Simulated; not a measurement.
Bi2Pd (Urvantsevite):

```
Bi Pd
1.0
    -1.68100    1.68100    6.49150
     1.68100   -1.68100    6.49150
     1.68100    1.68100   -6.49150
Bi Pd
2 1
Direct
  0.63700 0.63700 0.00000
  0.36300 0.36300 0.00000
  0.00000 0.00000 0.00000
```

| Quantity | Value |
| --- | --- |
| Program | unnamed code |
| Task | relaxation of cell and atoms |
| Functional | BLYP |
| Dispersion | D3(BJ) |
| Potentials or basis | built-in PAW |
| Cutoff | 420 eV (not typed: the program's choice for these potentials) |
| k mesh | 11 × 11 × 11 |
| Occupations | fermi-dirac, width 0.05 eV |
| Spin | no spin polarisation |

At the start: volume 24.46 Å³/atom.

Task: How do energy, volume and symmetry change on relaxing?

Result: It ends after 6 steps and the volume is 24.13 Å³/atom (-1.3 %); space group I4/mmm (No. 139, to 0.05 Å).

Step by step:
```tsv
step	energy change (eV)	largest force (eV/Å)	volume (Å³)
1	0.0000	0.2582	73.37
2	-0.0137	0.0198	72.67
3	-0.0148	0.0013	72.28
4	-0.0149	0.0061	72.35
5	-0.0149	0.0010	72.39
6	-0.0146	0.0010	72.39
```

Final structure:
```
CELL_PARAMETERS angstrom
-1.68720 1.68720 6.35787
1.68720 -1.68720 6.35787
1.68720 1.68720 -6.35787
ATOMIC_POSITIONS crystal
Bi 0.64043 0.64043 0.00000
Bi 0.35957 0.35957 0.00000
Pd 0.00000 0.00000 0.00000
```

Caveat: the plane-wave basis is chosen anew once the cell has moved, so the energies of steps on either side of that aren't comparable; the PAW data sets come from PBE, with cores solved anew for the run's functional, which leaves a small shift of forces and pressure.

The BLYP+D3(BJ) cell relaxation behind this (3 atoms in its input) took 41 s of wall time on 2 threads of Arm Neoverse V1, with a peak memory of 0.51 GiB. Command: `dft run input.yaml --threads 2 --pin off --max-ram 5632MiB --backend cpu --events-out ev --progress --plain --runs-dir out`. The host was shared with other jobs. The program was a development build.
